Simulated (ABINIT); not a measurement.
Crystal: CrIr3.

```
Ir Cr
1.0
     3.81414    0.00000    0.00000
     0.00000    3.81414    0.00000
     0.00000    0.00000    3.81414
Ir Cr
3 1
Direct
  0.50000 0.00000 0.50000
  0.50000 0.50000 0.00000
  0.00000 0.50000 0.50000
  0.00000 0.00000 0.00000
```

The cell comes from a database or a generator and needn't be the stable form of this composition.

```yaml
Program: ABINIT 10.8.3 (patched build)
Task: relaxation of cell and atoms
Functional: PBEsol
Potentials_or_basis: JTH PAW PBE v2.0
Cutoff: 626 eV
k_mesh: 5 × 5 × 5
Occupations: fermi-dirac, width 0.05 eV
Spin: collinear spin, antiferromagnetic start
Starting_moments: "[0.6, -0.6, 0.6, -3.0] μB"
```

At the start: pressure -8.8 GPa; volume 13.87 Å³/atom.

Q: How do energy, volume and symmetry change on relaxing?

A: Over 3 steps the energy falls by 10.5 meV/atom and the volume is 13.50 Å³/atom (-2.7 %); space group Pm-3m (No. 221, to 0.05 Å); moment 1.35 μB per cell.

Step by step:
| step | energy change (eV) | largest force (eV/Å) | pressure (GPa) | volume (Å³) |
| --- | --- | --- | --- | --- |
| 1 | 0.0000 | 0.0000 | -8.77 | 55.49 |
| 2 | -0.0420 | 0.0000 | -0.09 | 54.01 |
| 3 | -0.0420 | 0.0000 | 0.00 | 54.00 |

Final structure:
```xyz
4
Lattice="3.7797 0.0000 0.0000 0.0000 3.7797 0.0000 0.0000 0.0000 3.7797" Properties=species:S:1:pos:R:3 pbc="T T T"
Ir    1.8899    0.0000    1.8899
Ir    1.8899    1.8899    0.0000
Ir    0.0000    1.8899    1.8899
Cr    0.0000    0.0000    0.0000
```

Caveat: Libxc's GGAs can fail where the two spin gradients oppose each other; small starting moments can end in a higher magnetic state in this program; the PAW data sets were made with another functional, which shifts forces and pressure a little.

Cost: the PBEsol cell relaxation behind this (4 atoms in its input) took 15 min on one thread of Arm Neoverse V1. Launch command: `abinit run.abi > log 2>&1`. The host was shared, so the time is rough.
